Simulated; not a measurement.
Crystal: NaTiO2.

```xyz
4
Lattice="1.5066 0.8698 5.3990 -1.5066 0.8698 5.3990 0.0000 -1.7397 5.3990" Properties=species:S:1:pos:R:3 pbc="T T T"
Ti    0.0000    0.0000    8.0986
Na    0.0000    0.0000    0.0000
O     0.0000    0.0000    3.8257
O     0.0000    0.0000   12.3714
```

The cell comes from a database or a generator and needn't be the stable form of this composition.

```yaml
Program: an electronic-structure code
Task: relaxation of cell and atoms
Functional: PBEsol
Dispersion: D4
Potentials_or_basis: built-in PAW
Cutoff: "420 eV (not typed: the program's choice for these potentials)"
k_mesh: 10 × 10 × 10
Occupations: fermi-dirac, width 0.05 eV
Spin: no spin polarisation
```

At the start: volume 10.61 Å³/atom.

Q: How do energy, volume and symmetry change on relaxing?

A: It ends after 7 steps and the volume is 10.23 Å³/atom (-3.6 %); space group R-3m (No. 166, to 0.05 Å).

Step by step:
| step | energy change (eV) | largest force (eV/Å) | volume (Å³) |
| --- | --- | --- | --- |
| 1 | 0.0000 | 0.0431 | 42.45 |
| 2 | -0.0433 | 0.1688 | 41.42 |
| 3 | -0.0508 | 0.0316 | 41.05 |
| 4 | -0.0513 | 0.0070 | 40.97 |
| 5 | -0.0472 | 0.0064 | 40.97 |
| 6 | -0.0475 | 0.0003 | 40.91 |
| 7 | -0.0472 | 0.0004 | 40.91 |

Final structure:
```
CELL_PARAMETERS angstrom
1.47157 0.84961 5.45330
-1.47157 0.84961 5.45330
0.00000 -1.69922 5.45330
ATOMIC_POSITIONS crystal
Ti 0.50000 0.50000 0.50000
Na 0.00000 0.00000 0.00000
O 0.23684 0.23684 0.23684
O 0.76316 0.76316 0.76316
```

Caveat: the plane-wave basis is chosen anew once the cell has moved, so the energies of steps on either side of that aren't comparable; the pressure holds a Pulay correction of +0.6 GPa for the finite cutoff; an odd number of electrons without spin polarisation forces a metal; a magnetic or distorted state may lie lower; pairwise dispersion overbinds metals, which lowers pressure and volume; the PAW data sets come from PBE, with cores solved anew for the run's functional, which leaves a small shift of forces and pressure.

Cost: the PBEsol+D4 cell relaxation behind this (4 atoms in its input) needed 27 s of wall time on 2 threads of Arm Neoverse V1, with a peak memory of 0.41 GiB. The command was `dft run input.yaml --threads 2 --pin off --max-ram 5632MiB --backend cpu --events-out ev --progress --plain --runs-dir out`. The host was shared, so the time is rough. The program was a development build.
